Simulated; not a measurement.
# MnGe (P2_13): which magnetic order lies lowest

An exercise on one series of results from a longer session: the logs are not shown, and one member is left open.

Program: an electronic-structure code. Level of theory: DFT r²SCAN, scalar-relativistic, plane waves, PAW. These are calculated values, not measurements.

### The system as given

Symmetry: P2_13, No. 198, cubic system. The conventional cell has a = 4.801 Å, b = 4.801 Å, c = 4.801 Å, α = 90.00°, β = 90.00°, γ = 90.00°. Around Mn (site symmetry 3) lie 7 Ge at 2.46 to 2.68 Å. Ge (site symmetry 3) has 7 Mn at 2.46 to 2.68 Å as nearest neighbours.

Coordinates:

```cif
data_structure
_symmetry_space_group_name_H-M 'P2_13'
_symmetry_Int_Tables_number 198
_cell_length_a 4.8014
_cell_length_b 4.8014
_cell_length_c 4.8014
_cell_angle_alpha 90.000
_cell_angle_beta 90.000
_cell_angle_gamma 90.000
_cell_volume 110.69
loop_
_atom_site_label
_atom_site_type_symbol
_atom_site_symmetry_multiplicity
_atom_site_Wyckoff_symbol
_atom_site_fract_x
_atom_site_fract_y
_atom_site_fract_z
_atom_site_occupancy
Mn1 Mn 4 a 0.63800 0.13800 0.36200 1
Ge1 Ge 4 a 0.34250 0.84250 0.65750 1
```

An earlier run at r²SCAN left this cell at 13.836 Å³/atom and -0.13 GPa (8×8×8 mesh).

The first run:

Contents of input.yaml:

```yaml
crystal:
  lattice:
    - [4.8014100653, 0.0, 0.0]
    - [0.0, 4.8014100653, 0.0]
    - [0.0, 0.0, 4.8014100653]
  atoms:
    - { symbol: Mn, position: [0.6380005254, 0.1380005254, 0.3619994746], spin: 3.5 }
    - { symbol: Mn, position: [0.1380005254, 0.3619994746, 0.6380005254], spin: 3.5 }
    - { symbol: Mn, position: [0.3619994746, 0.6380005254, 0.1380005254], spin: 3.5 }
    - { symbol: Mn, position: [0.8619994746, 0.8619994746, 0.8619994746], spin: -3.5 }
    - { symbol: Ge, position: [0.3424957873, 0.8424957873, 0.6575042127] }
    - { symbol: Ge, position: [0.8424957873, 0.6575042127, 0.3424957873] }
    - { symbol: Ge, position: [0.6575042127, 0.3424957873, 0.8424957873] }
    - { symbol: Ge, position: [0.1575042127, 0.1575042127, 0.1575042127] }
basis:
  ecutwfc: 500
  ecutrho_ratio: 4
kpoints:
  mp_grid: { grid: [8, 8, 8] }
hamiltonian:
  xc: r2scan
scf:
  occupations: { method: gaussian, width: 0.05 }
  lower_state_search: "off"
output:
  forces: true
  stress: true
  eigenvalues: true
  populations: true
magnetization:
  spin_polarized: true
```

The run is started by

```console
dft run input.yaml --threads 4 --pin off --max-ram 10240MiB --backend cpu --events-out ev --progress --plain --runs-dir out
```

Steps of the session up to this table: Ferrimagnetic, in the cell as typed; Antiferromagnetic, in the cell as typed; Ferromagnetic, larger cell; Antiferromagnetic, propagation vector (1/2, 1/2, 1/2); No spin polarisation.

One table of the session follows, with a row left open; its other results are not shown here.

```
                                                order  above the lowest (meV/atom)  largest moment (μB)  pressure (GPa)
                                        ferromagnetic                          0.0                 2.79            -0.1
                  ferrimagnetic, in the cell as typed                         18.9                 3.03             4.6
              antiferromagnetic, in the cell as typed                            ?                    ?               ?
antiferromagnetic, propagation vector (1/2, 1/2, 1/2)                         43.6                 3.04             4.6
                                 no spin polarisation                        384.5                 0.00           -17.9
```

Estimate the missing values for antiferromagnetic, in the cell as typed.

The run gave: above the lowest (meV/atom): 39.8; largest moment (μB): 2.94; pressure (GPa): 4.1. In the column «above the lowest (meV/atom)» it lies between ferrimagnetic, in the cell as typed (18.9) and antiferromagnetic, propagation vector (1/2, 1/2, 1/2) (43.6).

The first row is the run of the earlier session that started with parallel moments (-4103.5108 eV/atom).

Limits of these values: Only these orders were tried, at zero temperature; the one found in experiment may not be among them. Warnings in the runs' records: stability check not made, stress scf threshold loose.

Wall times, where recorded: r2SCAN single point (5 runs, 8 to 16 atoms), 14 s to 3.1 min each; r2SCAN relaxation (8 atoms), 98 s. They ran on 4 threads of Intel Xeon Platinum 8375C (Ice Lake). Each time covers all that its run computed. The hosts were shared, and the program was a development build.
